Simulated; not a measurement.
# InGaP$_{2}$: H interstitial

The calculation used DFT PBE, scalar-relativistic, plane waves, PAW. (420 eV cutoff, 2×2×2 k-mesh, shifted by half a step, Gaussian smearing of 0.01 eV, collinear spin in charge 0 alone)

Host crystal, relaxed:

```cif
data_structure
_symmetry_space_group_name_H-M 'P 1'
_symmetry_Int_Tables_number 1
_cell_length_a 7.0453
_cell_length_b 7.0453
_cell_length_c 7.0453
_cell_angle_alpha 33.436
_cell_angle_beta 33.436
_cell_angle_gamma 33.436
_cell_volume 94.55
loop_
_atom_site_label
_atom_site_type_symbol
_atom_site_fract_x
_atom_site_fract_y
_atom_site_fract_z
_atom_site_occupancy
In1 In 0.50053 0.50053 0.50053 1
Ga1 Ga 0.00022 0.00022 0.00022 1
P1 P 0.11949 0.11949 0.11949 1
P2 P 0.62976 0.62976 0.62976 1
```

Supercell of 28 atoms, rows in host cell vectors: 2 -1 0; 0 2 -1; -1 0 2. Atoms relax at the host's cell from a start displaced at random by 0.06 Å near the defect, so other minima may exist. The cell is small, so energies carry finite-size errors of tenths of an eV. The host's Kohn–Sham gap is 0.53 eV.

Defect: H interstitial, charge -1.

Command:

```bash
dft run input.yaml --threads 4 --pin off --max-ram 10240MiB --backend cpu --events-out ev --progress --plain --runs-dir out
```

The input:

```yaml
crystal:
  lattice:
    - [6.0800048151, 1.1700974722, 6.6453272006]
    - [-4.0533365434, 4.6803898888, 6.6453272006]
    - [-2.0266682717, -5.8504873611, 6.6453272005]
  atoms:
    - { symbol: In, position: [0.501909098, 0.5025297238, 0.4980123144] }
    - { symbol: In, position: [0.7870489699, 0.6443102287, 0.0707730663] }
    - { symbol: In, position: [0.6447809709, 0.0716384791, 0.7862538742] }
    - { symbol: In, position: [0.9334265465, 0.2179933892, 0.3554853652] }
    - { symbol: In, position: [0.0729549132, 0.790735464, 0.6411246069] }
    - { symbol: In, position: [0.3603037647, 0.9313299987, 0.2096160579] }
    - { symbol: In, position: [0.2099968742, 0.3551955654, 0.922719632] }
    - { symbol: Ga, position: [0.0012723715, -0.0010439871, -0.0012899227] }
    - { symbol: Ga, position: [0.286900987, 0.1485354451, 0.5654359577] }
    - { symbol: Ga, position: [0.1355675954, 0.5730751567, 0.2954794873] }
    - { symbol: Ga, position: [0.4299229438, 0.719959739, 0.8480801866] }
    - { symbol: Ga, position: [0.584341648, 0.2735435287, 0.142332815] }
    - { symbol: Ga, position: [0.8553478677, 0.428691657, 0.7166744702] }
    - { symbol: Ga, position: [0.7168729961, 0.8553255599, 0.4288167616] }
    - { symbol: P, position: [0.1214381837, 0.1196216455, 0.1177178001] }
    - { symbol: P, position: [0.4088508635, 0.2623124772, 0.6860503739] }
    - { symbol: P, position: [0.2634516174, 0.6941530186, 0.4042738057] }
    - { symbol: P, position: [0.5484345116, 0.8332139376, 0.9750137035] }
    - { symbol: P, position: [0.693599466, 0.4058212103, 0.2613509201] }
    - { symbol: P, position: [0.9748797908, 0.5530121631, 0.8301220519] }
    - { symbol: P, position: [0.8340368044, 0.9781090053, 0.546541529] }
    - { symbol: P, position: [0.632876779, 0.6294413427, 0.6267872768] }
    - { symbol: P, position: [0.9146974125, 0.7746224133, 0.1992253578] }
    - { symbol: P, position: [0.7749832434, 0.2000130501, 0.9155264486] }
    - { symbol: P, position: [0.0544670671, 0.3491280351, 0.4928646634] }
    - { symbol: P, position: [0.2011351043, 0.9201344009, 0.7694882183] }
    - { symbol: P, position: [0.4899854776, 0.0485868232, 0.3480926396] }
    - { symbol: P, position: [0.3217317498, 0.4399308349, 0.0973950404] }
    - { symbol: H, position: [0.2706309598, 0.306332178, 0.2132579623] }
  host:
    lattice:
      - [2.0266682717, 1.1700974722, 6.6453272006]
      - [-2.0266682717, 1.1700974722, 6.6453272006]
      - [0.0, -2.3401949444, 6.6453272005]
    atoms:
      - { symbol: In, position: [0.5005253616, 0.5005253616, 0.5005253616] }
      - { symbol: Ga, position: [0.0002193312, 0.0002193312, 0.0002193312] }
      - { symbol: P, position: [0.1194909212, 0.1194909212, 0.1194909212] }
      - { symbol: P, position: [0.629763386, 0.629763386, 0.629763386] }
total_charge: -1
basis:
  ecutwfc: 420
  xc_grid: 2
kpoints:
  mp_grid: { grid: [2, 2, 2], shift: [0.5, 0.5, 0.5] }
hamiltonian:
  xc: pbe
scf:
  occupations: { method: gaussian, width: 0.01 }
output:
  forces: true
  stress: false
  eigenvalues: true
  charged_corrections:
    defect_position: [0.25, 0.25, 0.25]
    epsilon: [[14.5268, 0.0, 0.0], [0.0, 14.5268, 0.0], [0.0, 0.0, 14.0871]]
relax:
  adjacent_minimum: "off"
  f_tol: 0.025
  max_steps: 45
```

From the output:

```
Warning: RAYON_NUM_THREADS=4 ignored (pool sized by the plan → 4); use --threads N
Crystal: 29 atoms, lattice volume = 661.866 Å³
Basis set: ecut = 420 eV, 12899 PW (Γ), exchange–correlation on 128×128×128 points (8 copies of the dense FFT grid, shifted against one another)
Bands: 156, of which v1, the nominal top of the filled ones, is band 127 counted from 1 (126 counted from 0)
Symmetry: 1 space group operations
Space group: P1 (ITA 1), of the structure as read, at distance tolerance 8.7e-5 Å
k-points: 4 of 8 (time reversal used)
relax step   1: F+E_penalty+E_count = -76260.58183363 eV  Δ(F+E_penalty+E_count) = +0.000e0 eV  max|allowed force component| = 9.403e-1 eV/Å  Δτ_max = 0.0000 Å
relax step   2: F+E_penalty+E_count = -76260.82804932 eV  Δ(F+E_penalty+E_count) = -2.462e-1 eV  max|allowed force component| = 4.991e-1 eV/Å  Δτ_max = 0.1977 Å
relax step   3: F+E_penalty+E_count = -76260.89444879 eV  Δ(F+E_penalty+E_count) = -6.640e-2 eV  max|allowed force component| = 9.730e-2 eV/Å  Δτ_max = 0.1398 Å
relax step   4: F+E_penalty+E_count = -76260.90110614 eV  Δ(F+E_penalty+E_count) = -6.657e-3 eV  max|allowed force component| = 9.701e-2 eV/Å  Δτ_max = 0.0198 Å
relax step   5: F+E_penalty+E_count = -76260.90216638 eV  Δ(F+E_penalty+E_count) = -1.060e-3 eV  max|allowed force component| = 4.321e-2 eV/Å  Δτ_max = 0.0169 Å
relax step   6: F+E_penalty+E_count = -76260.90235329 eV  Δ(F+E_penalty+E_count) = -1.869e-4 eV  max|allowed force component| = 8.746e-3 eV/Å  Δτ_max = 0.0057 Å
SCF converged after 4 iterations
Free energy (F): -76260.902353 eV
E sigma→0 (E₀):  -76260.902353 eV
Fermi energy:    7.576019 eV
```

The relaxation gained 0.32 eV in 6 steps. It took 99 s on 4 threads of Arm Neoverse V2, on a shared host, peak memory 2.1 GiB.